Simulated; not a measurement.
# AlAgO2: a relaxation, part 2 of 2

Aim: relax the cell and atoms of AlAgO2.

DFT PBE, scalar-relativistic, plane waves, PAW.

## 4. A further run, with the input changed

input.yaml

```yaml
crystal:
  lattice:
    - [2.8778646936, 0.0, 0.0]
    - [-1.4389323468, 2.4923039333, 0.0]
    - [0.0, 0.0, 12.24930776]
  atoms:
    - { symbol: Al, position: [0.0, 0.0, 0.0] }
    - { symbol: Al, position: [0.0, 0.0, 0.5] }
    - { symbol: Ag, position: [0.66666667, 0.33333333, 0.75] }
    - { symbol: Ag, position: [0.33333333, 0.66666667, 0.25] }
    - { symbol: O, position: [0.33333333, 0.66666667, 0.42217883] }
    - { symbol: O, position: [0.66666667, 0.33333333, 0.92217883] }
    - { symbol: O, position: [0.33333333, 0.66666667, 0.07782117] }
    - { symbol: O, position: [0.66666667, 0.33333333, 0.57782117] }
basis:
  ecutwfc: 420
kpoints:
  mp_grid: { grid: [10, 10, 3] }
hamiltonian:
  xc: pbe
scf:
  occupations: { method: gaussian, width: 0.02 }
  convergence: { dr2_threshold: 0.0001 }
output:
  forces: true
  eigenvalues: true
  stress: true
relax:
  adjacent_minimum: "off"
  f_tol: 0.005
  max_steps: 80
  cell: { stress_tol: 0.05 }
```

On the command line:

```bash
$ dft run input.yaml --threads 4 --pin off --max-ram 9216MiB --backend cpu --events-out ev --progress --plain --runs-dir out
```

Log, cut to the lines that bear on the results:

```text
Warning: scf.convergence.dr2_threshold = 1e-4 eV is looser than this run's default, which is 1e-7 eV or tighter. The error in the forces grows as the threshold's square root, so leave the key out unless less accurate forces are enough
Warning: relax.cell: scf.convergence.dr2_threshold = 1e-4 eV is looser than the 8e-10 eV advised for a relaxation that steers and ends on the stress (1e-10 eV for each atom of the cell: 8). What an SCF threshold leaves in a stress goes as its square root, and in the free energy as the [...]
Warning: RAYON_NUM_THREADS=4 ignored (pool sized by the plan → 4); use --threads N
[...]
Pseudopotentials: kind: paw
Pseudopotential: Al, paw, valence charge 3, recommended cutoff 420 eV (normal), Al.paw
Pseudopotential: Ag, paw, valence charge 19, recommended cutoff 420 eV (normal), Ag.paw
Pseudopotential: O, paw, valence charge 6, recommended cutoff 420 eV (normal), O.paw
Functional definition: PBE
[...]
Crystal: 8 atoms, lattice volume = 87.858 Å³
Basis set: ecut = 420 eV, 1709 PW (Γ), exchange–correlation on 40×40×180 points (8 copies of the dense FFT grid, shifted against one another)
[...]
        0.016528       0.000000       0.000000
        0.000000       0.016528      -0.000000
        0.000000      -0.000000       0.008417
  P = ⅓ Tr σ = 0.0138 GPa (0.138 kbar)
--- Band table (eV; the first three rows and the last of 28) ---
[...]
--- Relaxed structure (6 steps of the walk, 6 accepted, 2 SCFs on fresh bases) ---
  F+E_penalty+E_count = -18531.51626713 eV   max|allowed force component| = 1.983e-4 eV/Å   (the final SCF, on the basis selected at the relaxed cell)
  cell:  # Å, volume = 91.0235 Å³
    - [2.916976744384088, -9.974088185372672e-34, 2.077935038619305e-35]
    - [-1.458488372192044, 2.5261759628850475, 1.0155025126302555e-18]
    - [8.844497050191763e-35, 4.99104569151046e-18, 12.352563767975495]
  atoms:
    - { symbol: Al, position: [-1.4150999996462654e-35, 1.6312790240839826e-35, -1.1063912689274483e-21] }
    - { symbol: Al, position: [0.0, 0.0, 0.5] }
    - { symbol: Ag, position: [0.6666666666666667, 0.33333333333333337, 0.75] }
    - { symbol: Ag, position: [0.33333333333333337, 0.6666666666666667, 0.25] }
    - { symbol: O, position: [0.33333333333333337, 0.6666666666666667, 0.4222623362218458] }
    - { symbol: O, position: [0.6666666666666667, 0.33333333333333337, 0.9222623362218457] }
    - { symbol: O, position: [0.33333333333333337, 0.6666666666666667, 0.07773766377815426] }
    - { symbol: O, position: [0.6666666666666667, 0.33333333333333337, 0.5777376637781543] }
```

Wall time 10 s (4 threads of Arm Neoverse V2, shared host); peak memory 0.46 GiB.

## 5. Checking the result

The program finished normally, with warnings (force scf threshold loose, stress scf threshold loose). Its log warns: «scf.convergence.dr2_threshold = 1e-4 eV is looser than this run's default, which is 1e-7 eV or tighter. The error in the forces grows as the threshold's square root ...»

The threshold asked is loose, but the program put off the close and ended at dr2 = 9.7e-14, so little accuracy was lost here.

The way back: delete scf.convergence.dr2_threshold (the default then holds).

| run | ending | energy change | pressure (GPa) | gap (eV) | force (eV/Å) | cycles | time |
| --- | --- | --- | --- | --- | --- | --- | --- |
| step 3 | converged | 0 | 0.0 | 1.45 | 0.00 | - | 19 s |
| altered | converged | 0.0 meV/atom | 0.0 | 1.46 | 0.00 | - | 10 s |

Changing the k-point mesh and convergence setting hardly moves the energy: 0.0 meV/atom. Cost: 10 s against 19 s.

## 6. Summary of results

The summary covers parts 1 to 2. Changes of volume or cell count from the first structure of part 1.

| quantity | value |
| --- | --- |
| relaxed cell | a = 2.917 Å, b = 2.917 Å, c = 12.353 Å, α = 90.00°, β = 90.00°, γ = 120.00° |
| space group (0.01 Å) | P6_3/mmc (No. 194) |
| volume | 11.38 Å³/atom |
| formation energy (elements from runs with the same settings, not shown) | -1.94 eV/atom |
| gap on the mesh | 1.45 eV |
| step 4, run with mp_grid.grid [10, 10, 3], dr2_threshold 0.0001 (against step 3) | converged |

What this shows: The relaxed volume is 3.6 % larger than at the start.

These are semilocal Kohn-Sham gaps, which aren't the measured quantity. Such gaps usually fall short of the measured ones.
